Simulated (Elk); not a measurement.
**Moving the functional in MgS**

```xyz
2
Lattice="0.0000 2.6016 2.6016 2.6016 0.0000 2.6016 2.6016 2.6016 0.0000" Properties=species:S:1:pos:R:3 pbc="T T T"
S     2.6016    2.6016    2.6016
Mg    0.0000    0.0000    0.0000
```

Kept alike: task band structure; k mesh 9 × 9 × 9; occupations fermi-dirac, width 0.05 eV; no spin polarisation. Program: Elk, all-electron APW+lo. The mesh is that of the run's cell of 2 atoms. No spin-orbit coupling.

| run | band gap (eV) |
| --- | --- |
| A | 2.790 |
| B | 2.564 |
| C | 4.010 |
| D | 2.708 |

Gaps are the smaller of the mesh's and the band path's.

**Question.** The runs differ in the functional alone: LDA; PBE; PBEsol; TB-mBJ. Which run is which?

**Answer.** Run A is PBE; run B is LDA; run C is TB-mBJ; run D is PBEsol. The band gap runs from 2.564 (LDA) to 4.010 eV (TB-mBJ). From PBE: LDA -0.226; PBEsol -0.082; TB-mBJ +1.220.

The three semilocal functionals give similar gaps, while TB-mBJ stands well apart at 4.010 eV. As the structure is the same in every run, the spread reflects the potential and not a change in lattice constant. In ionic MgS the valence band top is mainly S 3p, whereas the lowest conduction states have more cation and interstitial character. TB-mBJ makes the potential more repulsive where the density is low and varies rapidly, which raises these empty states relative to the compact anion p states. The order LDA, PBEsol, PBE follows the growing strength of the gradient correction, which probably acts on the same contrast between anion and interstitial regions, only much more weakly.

The LDA, PBEsol and PBE gaps are too small for a wide-gap insulator such as MgS, as expected of Kohn-Sham gaps that lack the derivative discontinuity. TB-mBJ mimics much of that missing contribution, so its gap is the most realistic of the four, but its larger value implies nothing about better total energies or bonding.

Wall times with 2 atoms in the input: LDA band structure, 8.1 s; PBEsol band structure, 8.3 s; PBE band structure, 8.4 s; TB-mBJ band structure, 33 s. They ran on 2 threads of Intel Xeon Platinum 8581C (Emerald Rapids). Launch command: `OMP_NUM_THREADS=2 elk`. This isn't a like-for-like benchmark. The hosts were shared with other jobs.
